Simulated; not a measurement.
## Fe3Ge: the effect of functional

The system is Fe3Ge.

```
Ge Fe
1.0
     0.00000    2.87559    2.87559
     2.87559    0.00000    2.87559
     2.87559    2.87559    0.00000
Ge Fe
1 3
Direct
  0.00000 0.00000 0.00000
  0.75000 0.75000 0.75000
  0.25000 0.25000 0.25000
  0.50000 0.50000 0.50000
```

The cell comes from a database or a generator and needn't be the stable form of this composition.

Alike in all runs:

```yaml
Program: an electronic-structure code
Task: band structure
Potentials_or_basis: all-electron LAPW, scalar-relativistic
Cutoff: 282 eV
Basis_error_allowed: 0.002 eV/atom
k_mesh: 8 × 8 × 8
Occupations: fermi-dirac, width 0.05 eV
Spin: collinear spin, ferromagnetic start
Starting_moments: "[0.0, 3.0, 3.0, 3.0] μB"
```

**Question.** One run gave: pressure -10.9 GPa; moment 5.66 μB. Which functional did it use?
A. r2SCAN
B. PBEsol
C. LDA

**Answer.** B.

```tsv
functional	pressure (GPa)	moment (μB)
PBEsol	-10.9	5.66
LDA	-19.2	5.18
r2SCAN	-0.5	7.08
```

Not every run made on this cell is shown here.

Wall time of the runs with 4 atoms in the input: LDA band structure, 22 s; PBEsol band structure, 23 s; r2SCAN band structure, 34 s. They ran on 4 threads of Arm Neoverse V2. The times give a sense of scale, and aren't a controlled comparison. The hosts were shared, and the program was a development build.
